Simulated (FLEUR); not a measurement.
# CrB (Cmcm) in FLEUR: notebook

The runs below take CrB through equation of state, with PBEsol.

Program: FLEUR MaX-R8.1 (later development tree). These are calculated values, not measurements. Logs are shortened: lines on timing, memory, paths and dates and some standing lists are left out, and cuts for length are marked.

## Step 1: Starting point

Symmetry: Cmcm, No. 63, orthorhombic system. Conventional cell: a = 2.969 Å, b = 7.858 Å, c = 2.932 Å, α = 90.00°, β = 90.00°, γ = 90.00°. Cr (site symmetry m2m) is surrounded by 7 B at 2.18 to 2.28 Å. Around B (site symmetry m2m) lie 2 B at 1.79 Å.

## Step 2: Equation of state, PBEsol, collinear spin, ferromagnetic start, 8.04 Å³/atom (volume scaled by 0.94)

Contents of inp.xml:

```xml
<?xml version="1.0" encoding="UTF-8" standalone="no"?>
<fleurInput fleurInputVersion="0.39">
   <comment>
      CrB                                                                                                 
   </comment>
   <calculationSetup>
      <cutoffs Kmax="4.74" Gmax="14.7" GmaxXC="14.7" numbands="0"/>
      <scfLoop itmax="60" minDistance="0.00001" maxIterBroyd="15" imix="Anderson" alpha="0.05" precondParam="0.0" spinf="2.0" sdNocoIR="T"/>
      <coreElectrons ctail="T" frcor="F" kcrel="0" coretail_lmax="0"/>
      <xcFunctional name="PBEs" relativisticCorrections="F"/>
      <magnetism jspins="2"/>
      <soc l_soc="F" theta="0.0" phi="0.0" spav="F"/>
      <expertModes spex="0" secvar="F"/>
      <geometryOptimization l_f="F" forcealpha="1.0" forcemix="BFGS" epsdisp="0.0005" epsforce="0.0002"/>
      <ldaU l_linMix="F" mixParam="0.05" spinf="1.0"/>
   </calculationSetup>
   <cell>
      <bzIntegration valenceElectrons="34.0" mode="hist" fermiSmearingEnergy="0.00183747">
         <kPointListSelection listName="default-1"/>
         <!-- k-points included here -->
         <xi:include xmlns:xi="http://www.w3.org/2001/XInclude" href="kpts.xml"> </xi:include>
      </bzIntegration>
      <!-- symmetry operations included here -->
      <xi:include xmlns:xi="http://www.w3.org/2001/XInclude" href="sym.xml"> </xi:include>
      <bulkLattice scale="0.9795861087">
         <bravaisMatrix>
            <row-1>    2.8052984319686995    -7.4247339435533997     0.0000000000000000</row-1>
            <row-2>    2.8052984319686995     7.4247339435533997     0.0000000000000000</row-2>
            <row-3>    0.0000000000000000     0.0000000000000000     5.5406769973271999</row-3>
         </bravaisMatrix>
      </bulkLattice>
   </cell>
   <atomSpecies>
      <species name="Chromium (3.001" element="Cr" atomicNumber="24">
         <mtSphere radius="2.18" gridPoints="745" logIncrement="0.016"/>
         <atomicCutoffs lmax="9" lnonsphr="9"/>
         <electronConfig flipSpins="F">
            <coreConfig>(1s1/2) (2s1/2) (2p1/2) (2p3/2)</coreConfig>
            <valenceConfig>(3s1/2) (3p1/2) (3p3/2) (4s1/2) (3d3/2) (3d5/2)</valenceConfig>
            <stateOccupation state="(4s1/2)" spinUp="0.5" spinDown="0.5"/>
            <stateOccupation state="(3d3/2)" spinUp="1.0005" spinDown="0.9995"/>
            <stateOccupation state="(3d5/2)" spinUp="3.0" spinDown="0.0"/>
         </electronConfig>
         <energyParameters s="4" p="4" d="3" f="4"/>
         <lo type="SCLO" l="0" n="3" eDeriv="0"/>
         <lo type="SCLO" l="1" n="3" eDeriv="0"/>
         <lo type="SCLO" l="1" n="3" eDeriv="1"/>
         <lo type="SCLO" l="2" n="3" eDeriv="2"/>
         <lo type="SCLO" l="3" n="4" eDeriv="2"/>
      </species>
      <species name="Boron (B)" element="B" atomicNumber="5">
         <mtSphere radius="1.52" gridPoints="517" logIncrement="0.02"/>
         <atomicCutoffs lmax="8" lnonsphr="8"/>
         <electronConfig flipSpins="F">
            <coreConfig>(1s1/2)</coreConfig>
            <valenceConfig>(2s1/2) (2p1/2) (2p3/2)</valenceConfig>
            <stateOccupation state="(2p1/2)" spinUp="0.166667" spinDown="0.166667"/>
            <stateOccupation state="(2p3/2)" spinUp="0.333333" spinDown="0.333333"/>
         </electronConfig>
         <energyParameters s="2" p="2" d="3" f="4"/>
         <lo type="SCLO" l="0" n="2" eDeriv="2"/>
         <lo type="SCLO" l="1" n="2" eDeriv="2"/>
         <lo type="SCLO" l="2" n="3" eDeriv="2"/>
      </species>
   </atomSpecies>
   <atomGroups>
      <atomGroup species="Chromium (3.001">
         <relPos label="                   1">.1445000000 -.1445000000 1.000/4.000</relPos>
         <relPos label="                   2">-.1445000000 .1445000000 -1.000/4.000</relPos>
         <force calculate="T" relaxXYZ="TTT"/>
      </atomGroup>
      <atomGroup species="Boron (B)">
         <relPos label="                   3">.4350000000 -.4350000000 1.000/4.000</relPos>
         <relPos label="                   4">-.4350000000 .4350000000 -1.000/4.000</relPos>
         <force calculate="T" relaxXYZ="TTT"/>
      </atomGroup>
   </atomGroups>
   <output dos="F" band="F" slice="F">
      <checks vchk="F" cdinf="F"/>
      <bandDOS minEnergy="-.5*Htr" maxEnergy="0.5*Htr" sigma="0.015" storeEVData="T"/>
      <vacuumDOS vacdos="F" integ="F" star="F" nstars="0" locx1="0.0" locy1="0.0" locx2="0.0" locy2="0.0" nstm="0" tworkf="0.0"/>
      <unfoldingBand unfoldBand="F" supercellX="1" supercellY="1" supercellZ="1"/>
      <plotting iplot="0" polar="F">
         <plot TwoD="T" vec1="  1.0  0.0  0.0" vec2="  0.0  1.0  0.0" vec3="  0.0  0.0  1.0" zero="  0.0  0.0  0.0" file="plot"/>
      </plotting>
      <chargeDensitySlicing numkpt="0" minEigenval="0.0" maxEigenval="0.0" nnne="0" pallst="F"/>
      <specialOutput eonly="F"/>
      <moessbauerParams electricFieldGradient="T" isomerShift="T" coreHyperfine="T" valenceHyperfine="T"/>
      <magneticCircularDichroism mcd="F" energyLo="-10.0" energyUp="0.0"/>
   </output>
  <!-- We include the file relax.xml here to enable relaxations (see documentation) -->
  <xi:include xmlns:xi="http://www.w3.org/2001/XInclude" href="relax.xml"> <xi:fallback/> </xi:include>
</fleurInput>
```

Potentials or basis: all-electron, FLAPW.

Started as:

```bash
$ inpgen -f crystal.txt -profile fastHighL
$ # inp.xml edited to the form shown
$ fleur_MPI
```

Log:

```text
Welcome to FLEUR        (www.flapw.de)
      MaX-Release 8.1          (www.max-centre.eu)

 ========== k-point set info ==========
 Selected k-point list: default-1
 k-point list type: mesh
 10 x 10 x 9
 Number of k points: 155

 ------------Calculation Setup---------------------------
 Number of MPI-tasks      :            1
 Number of PE/node        :            1
 Number of OMP-threads    :            1
 Most efficient MPI parallelization for:
           1           5          31         155
 Additional eigenvalue parallelization possible
 Number of basis functions:          538
 Approximate size of matrices (H+S) per k-point:         0.004 GB
 --------------------------------------------------------
 Iteration:     1   Distance:      52.94340436 me/bohr^3
 Iteration:     2   Distance:      42.08640513 me/bohr^3
 Iteration:     3   Distance:      20.40316306 me/bohr^3
 Iteration:     4   Distance:      19.79928053 me/bohr^3
 Iteration:     5   Distance:      13.77032118 me/bohr^3
 Iteration:     6   Distance:      13.43038317 me/bohr^3
 Iteration:     7   Distance:       5.17755487 me/bohr^3
 Iteration:     8   Distance:       4.85163043 me/bohr^3
 Iteration:     9   Distance:       5.25210909 me/bohr^3
 Iteration:    10   Distance:       2.35417820 me/bohr^3
[... 13 lines left out ...]
 Iteration:    24   Distance:       0.00118072 me/bohr^3
 Iteration:    25   Distance:       0.00080368 me/bohr^3
 Iteration:    26   Distance:       0.00032812 me/bohr^3
 Iteration:    27   Distance:       0.00010345 me/bohr^3
 Iteration:    28   Distance:       0.00009084 me/bohr^3
 Iteration:    29   Distance:       0.00003050 me/bohr^3
 Iteration:    30   Distance:       0.00002980 me/bohr^3
 Iteration:    31   Distance:       0.00001883 me/bohr^3
 Iteration:    32   Distance:       0.00001261 me/bohr^3
 Iteration:    33   Distance:       0.00000587 me/bohr^3

 ********************************************************************
 Run finished successfully
 Stop message:
   all done
 ********************************************************************
```

It took 14 min on 1 thread of Arm Neoverse V1, shared host; peak memory 0.13 GiB.

What came out:

```
Free energy                                           : -58483.6149 eV
Band gap on the k mesh                                : none (metal or under the smearing width)
Net moment                                            : 0.00 μB per cell
Valence electrons inside the program's atomic spheres : Cr 12.56; B 1.47 (radii Cr 2.18, B 1.52 bohr)
```

Caveat: the starting moments collapsed, and a magnetic state may lie lower.

## Step 3: Equation of state, PBEsol, collinear spin, ferromagnetic start, 8.21 Å³/atom (volume scaled by 0.96)

Changes to inp.xml since step 2:

```diff
@@ -24,3 +24,3 @@
       <xi:include xmlns:xi="http://www.w3.org/2001/XInclude" href="sym.xml"> </xi:include>
-      <bulkLattice scale="0.9795861087">
+      <bulkLattice scale="0.9864848297">
          <bravaisMatrix>
```

Potentials or basis: all-electron, FLAPW.

Started as:

```bash
$ inpgen -f crystal.txt -profile fastHighL
$ # inp.xml edited to the form shown
$ fleur_MPI
```

Run time: 13 min. Hardware: 1 thread of Arm Neoverse V1, shared host; peak memory 0.13 GiB.

The run converged. Its results:

```
Free energy                                           : -58483.6191 eV
Band gap on the k mesh                                : none (metal or under the smearing width)
Net moment                                            : 0.00 μB per cell
Valence electrons inside the program's atomic spheres : Cr 12.52; B 1.44 (radii Cr 2.18, B 1.52 bohr)
```

Caveat: the starting moments collapsed, and a magnetic state may lie lower.

## Step 4: Equation of state, PBEsol, collinear spin, ferromagnetic start, 8.38 Å³/atom (volume scaled by 0.98)

Changes to inp.xml since step 3:

```diff
@@ -24,3 +24,3 @@
       <xi:include xmlns:xi="http://www.w3.org/2001/XInclude" href="sym.xml"> </xi:include>
-      <bulkLattice scale="0.9864848297">
+      <bulkLattice scale="0.9932883884">
          <bravaisMatrix>
```

Started as:

```bash
$ inpgen -f crystal.txt -profile fastHighL
$ # inp.xml edited to the form shown
$ fleur_MPI
```

It took 14 min on 1 thread of Arm Neoverse V1, shared host; peak memory 0.13 GiB.

Results (log left out):

```
Free energy                                           : -58483.5952 eV
Band gap on the k mesh                                : none (metal or under the smearing width)
Net moment                                            : 0.00 μB per cell
Valence electrons inside the program's atomic spheres : Cr 12.48; B 1.42 (radii Cr 2.18, B 1.52 bohr)
```

Caveat: the starting moments collapsed, and a magnetic state may lie lower.

## Step 5: Equation of state, PBEsol, collinear spin, ferromagnetic start, 8.55 Å³/atom

Changes to inp.xml since step 4:

```diff
@@ -24,3 +24,3 @@
       <xi:include xmlns:xi="http://www.w3.org/2001/XInclude" href="sym.xml"> </xi:include>
-      <bulkLattice scale="0.9932883884">
+      <bulkLattice scale="1.0000000000">
          <bravaisMatrix>
```

Started as:

```bash
$ inpgen -f crystal.txt -profile fastHighL
$ # inp.xml edited to the form shown
$ fleur_MPI
```

It took 16 min on 1 thread of Arm Neoverse V1, shared host; peak memory 0.13 GiB.

It converged, with:

| Quantity | Value |
| --- | --- |
| Free energy | -58483.5462 eV |
| Band gap on the k mesh | none (metal or under the smearing width) |
| Net moment | 0.00 μB per cell |
| Valence electrons inside the program's atomic spheres | Cr 12.45; B 1.40 (radii Cr 2.18, B 1.52 bohr) |

Caveat: the starting moments collapsed, and a magnetic state may lie lower.

## Step 6: Equation of state, PBEsol, collinear spin, ferromagnetic start, 8.72 Å³/atom (volume scaled by 1.02)

Changes to inp.xml since step 5:

```diff
@@ -24,3 +24,3 @@
       <xi:include xmlns:xi="http://www.w3.org/2001/XInclude" href="sym.xml"> </xi:include>
-      <bulkLattice scale="1.0000000000">
+      <bulkLattice scale="1.0066227096">
          <bravaisMatrix>
```

Potentials or basis: all-electron, FLAPW.

Started as:

```bash
$ inpgen -f crystal.txt -profile fastHighL
$ # inp.xml edited to the form shown
$ fleur_MPI
```

It took 17 min on 1 thread of Arm Neoverse V1, shared host; peak memory 0.13 GiB.

The run converged. Its results:

| Item | Value |
| --- | --- |
| Free energy | -58483.4744 eV |
| Band gap on the k mesh | none (metal or under the smearing width) |
| Net moment | 0.00 μB per cell |
| Valence electrons inside the program's atomic spheres | Cr 12.41; B 1.39 (radii Cr 2.18, B 1.52 bohr) |

Caveat: the starting moments collapsed, and a magnetic state may lie lower.

## Step 7: Equation of state, PBEsol, collinear spin, ferromagnetic start, 8.89 Å³/atom (volume scaled by 1.04)

Changes to inp.xml since step 6:

```diff
@@ -24,3 +24,3 @@
       <xi:include xmlns:xi="http://www.w3.org/2001/XInclude" href="sym.xml"> </xi:include>
-      <bulkLattice scale="1.0066227096">
+      <bulkLattice scale="1.0131594038">
          <bravaisMatrix>
```

Started as:

```bash
$ inpgen -f crystal.txt -profile fastHighL
$ # inp.xml edited to the form shown
$ fleur_MPI
```

Wall time 17 min (1 thread of Arm Neoverse V1, shared host); peak memory 0.14 GiB.

It converged, with:

* Free energy: -58483.3823 eV
* Band gap on the k mesh: none (metal or under the smearing width)
* Net moment: 0.00 μB per cell
* Valence electrons inside the program's atomic spheres: Cr 12.38; B 1.37 (radii Cr 2.18, B 1.52 bohr)

Caveat: the starting moments collapsed, and a magnetic state may lie lower.

## Step 8: Equation of state, PBEsol, collinear spin, ferromagnetic start, 9.06 Å³/atom (volume scaled by 1.06)

Changes to inp.xml since step 7:

```diff
@@ -24,3 +24,3 @@
       <xi:include xmlns:xi="http://www.w3.org/2001/XInclude" href="sym.xml"> </xi:include>
-      <bulkLattice scale="1.0131594038">
+      <bulkLattice scale="1.0196128224">
          <bravaisMatrix>
```

Started as:

```bash
$ inpgen -f crystal.txt -profile fastHighL
$ # inp.xml edited to the form shown
$ fleur_MPI
```

Wall time 18 min (1 thread of Arm Neoverse V1, shared host); peak memory 0.14 GiB.

It converged, with:

| Property | Result |
| --- | --- |
| Free energy | -58483.2719 eV |
| Band gap on the k mesh | none (metal or under the smearing width) |
| Net moment | 0.00 μB per cell |
| Valence electrons inside the program's atomic spheres | Cr 12.36; B 1.35 (radii Cr 2.18, B 1.52 bohr) |

Caveat: the starting moments collapsed, and a magnetic state may lie lower.

## Step 9: Equation of state, PBEsol, collinear spin, program default start

Potentials or basis: all-electron, FLAPW.

This step only gathers the single runs of the series.

Results:

- Equilibrium volume: 8.15 Å³/atom
- Bulk modulus at fixed shape and positions: 325 GPa
- Pressure derivative of the bulk modulus: 4.1

Energy against volume, from the lowest point:
```
volume (Å³/atom)  energy (meV/atom)
           8.038               1.04
           8.209               0.00
           8.380               5.97
           8.551              18.23
           8.722              36.16
           8.893              59.19
           9.064              86.80
```

Caveat: the cell was scaled at fixed shape and fractional positions, which overstates the stiffness of a crystal with free parameters, most of all of layers and chains.
